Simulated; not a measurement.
**Response of ZnO to small distortions**

```xyz
4
Lattice="3.2494 0.0000 0.0000 -1.6247 2.8141 0.0000 0.0000 0.0000 5.2038" Properties=species:S:1:pos:R:3 pbc="T T T"
Zn    0.0000    1.8760    0.0000
Zn    1.6247    0.9380    2.6019
O     0.0000    1.8760    1.9884
O     1.6247    0.9380    4.5903
```

Atoms are numbered in the order listed.

The conventional cell has a = 3.249 Å, b = 3.249 Å, c = 5.204 Å, α = 90.00°, β = 90.00°, γ = 120.00°. Zn (atom 1) is surrounded by 4 O at 1.97 to 1.99 Å. Around O (atom 3) lie 4 Zn at 1.97 to 1.99 Å.

The structure is an experimental refinement, used without relaxation.

The calculation used DFT, PBE, all-electron LAPW, scalar-relativistic.

The runs use a Γ-centred 11×11×6 k mesh, Fermi–Dirac smearing of 0.02 eV, basis error target 0.5 meV/atom, no spin polarisation.

The unchanged cell is at 4.85 GPa.

Semilocal functionals give too small gaps.

x, y and z are the Cartesian axes of the cell as listed; fractional coordinates follow a strain, and an engineering shear is twice the off-diagonal strain component.

Task: One change gave: energy change +7 meV/atom; stress change (xx, yy, zz, yz, xz, xy) 0.25, 0.19, 0.11, -1.56, -1.57, -2.64 GPa, compression positive; change of the force on O4 (0.354, 0.110, -0.025) eV/Å; gap on the k mesh 0.82 → 0.77 eV. Which change was it?
A. equal xy, yz and zx engineering shear strains of -1 %
B. equal xy, yz and zx engineering shear strains of +2 %
C. equal xy, yz and zx engineering shear strains of +1 %
D. equal xy, yz and zx engineering shear strains of -2 %
E. equal xy, yz and zx engineering shear strains of -3 %
F. equal xy, yz and zx engineering shear strains of +3 %

Result: F. For equal xy, yz and zx engineering shear strains of -2 %: energy change +3 meV/atom; stress change (xx, yy, zz, yz, xz, xy) 0.12, 0.08, 0.05, 1.07, 1.07, 1.79 GPa, compression positive; change of the force on O4 (-0.272, -0.101, -0.011) eV/Å; gap on the k mesh 0.82 → 0.78 eV. For equal xy, yz and zx engineering shear strains of +1 %: energy change under 1 meV/atom; stress change (xx, yy, zz, yz, xz, xy) 0.03, 0.02, 0.01, -0.53, -0.53, -0.88 GPa, compression positive; change of the force on O4 (0.124, 0.042, -0.003) eV/Å; gap on the k mesh 0.82 → 0.81 eV. For equal xy, yz and zx engineering shear strains of -3 %: energy change +7 meV/atom; stress change (xx, yy, zz, yz, xz, xy) 0.28, 0.19, 0.11, 1.61, 1.61, 2.70 GPa, compression positive; change of the force on O4 (-0.421, -0.160, -0.026) eV/Å; gap on the k mesh 0.82 → 0.75 eV. For equal xy, yz and zx engineering shear strains of -1 %: energy change under 1 meV/atom; stress change (xx, yy, zz, yz, xz, xy) 0.03, 0.02, 0.01, 0.53, 0.53, 0.89 GPa, compression positive; change of the force on O4 (-0.132, -0.048, -0.003) eV/Å; gap on the k mesh 0.82 → 0.80 eV. For equal xy, yz and zx engineering shear strains of +2 %: energy change +3 meV/atom; stress change (xx, yy, zz, yz, xz, xy) 0.11, 0.09, 0.05, -1.05, -1.05, -1.76 GPa, compression positive; change of the force on O4 (0.242, 0.079, -0.011) eV/Å; gap on the k mesh 0.82 → 0.79 eV.

Run times: 7 timed runs behind this (inputs of 4 atoms) took 92 s to 13 min of wall time each (median 7.3 min), on one thread of Arm Neoverse V1 or Intel Xeon Platinum 8488C (Sapphire Rapids), where recorded. Launch command of the longest: `dft run input.yaml --threads 1 --pin off --max-ram 4096MiB --backend cpu --events-out ev --progress --plain --runs-dir out`. Some hosts were shared, and the program was a development build.
